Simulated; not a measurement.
## Ga$_{3}$Sb: pressure against volume

Ga$_{3}$Sb, I4/mmm, a = 4.571 Å, c = 8.441 Å. The structure is a Materials Project entry; whether it is the stable form wasn't checked. The program: PBE, PAW, 420 eV, Γ-centred 14×14×14 mesh on 4 atoms, Gaussian smearing 0.10 eV; no spin polarisation. Shape and atoms are relaxed at each volume; pressure is positive in compression.

| V (Å³/atom) | P (GPa) |
| --- | --- |
| 20.725 | ? |
| 21.387 | 1.48 |
| 22.048 | 0.00 |
| 22.710 | -1.24 |
| 23.371 | -2.27 |

Task: Take V0 = 22.048 Å³/atom, fit the third-order Birch–Murnaghan form to the other rows, and predict the missing pressure.

Result: With the Eulerian strain f = ½[(V0/V)^(2/3) − 1] and y = P/[3f(1 + 2f)^(5/2)], the form is the line y = B0 + 1.5 B0 (B0′ − 4) f. Rows (f, y): 0.01025, 45.7; -0.00976, 44.5; -0.01905, 43.8. Means f = -0.006187, y = 44.667; Σ(Δf)² = 0.0004484, ΣΔfΔy = 0.02873; the slope is their ratio. y = 45.06 + 64.07 f GPa, so B0 = 45.1 GPa and B0′ = 4 + 2 × (64.07)/(3 × 45.06) = 4.95. At V = 20.725, f = 0.02106, y = 46.41 and P = 3.25 GPa. The run gave 3.24 GPa, so the fit is 0.01 GPa too high, a small miss on the scale of the series. The form still works here, 33 % of the fitted range beyond its end.

Cost: 5 runs of about 5.6 core-minutes in all, on AMD EPYC 9R45 (Zen 5) (shared hosts).